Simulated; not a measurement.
What is wrong with this input? (Al3Cu)

The input below was meant for crystalline Al3Cu, with r2SCAN, plane waves and PAW.

```yaml
crystal:
  lattice:
    - [2.7784054294, 0.0, 0.0]
    - [0.0, 2.7784054294, 0.0]
    - [0.0, 0.0, 7.51340341]
  atoms:
    - { symbol: Al, position: [0.0, 0.0, 0.5], spin: 2.0 }
    - { symbol: Al, position: [0.5, 0.5, 0.22611551] }
    - { symbol: Al, position: [0.5, 0.5, 0.77388449] }
    - { symbol: Cu, position: [0.0, 0.0, 0.0] }
basis:
  ecutwfc: 500
kpoints:
  mp_grid: { grid: [16, 16, 6] }
hamiltonian:
  xc: r2scan
scf:
  occupations: { method: gaussian, width: 0.1 }
output:
  forces: true
  stress: true
  eigenvalues: true
  populations: true
magnetization:
  spin_polarized: false
```

Command:

```bash
dft run input.yaml --threads 1 --pin off --max-ram 2560MiB --backend cpu --events-out ev --progress --plain --runs-dir out
```

Output, shortened:

```text
Error: inconsistent input (magnetization.spin_polarized): false but per-atom `spin:`, `per_species`, `initial_magnetization`, `magnetic_field`, or `spin_locking` is set
```

**Question.** Which fault does the input hold?
A. No spin polarisation on a magnet
B. Lattice vectors converted from bohr twice
C. Cartesian positions typed as fractional ones
D. An atom left out of the cell, with fixed occupations
E. Starting moments without spin polarisation

**Answer.** E. Moments need two spin channels. The cure is the moments removed, as this run is meant to be without spin (a magnetic crystal would need spin polarisation switched on instead).

The change to the input:

```diff
 crystal:
   atoms:
-    - { symbol: Al, position: [0.0, 0.0, 0.5], spin: 2.0 }
+    - { symbol: Al, position: [0.0, 0.0, 0.5] }
-magnetization:
-  spin_polarized: false
```

Result of the mended run: a pressure of 0.49 GPa, no gap.

Time of the mended run: 21 s on 1 thread of Intel(R) Xeon(R) 6975P-C (Granite Rapids), on a shared host, peak memory 0.63 GiB.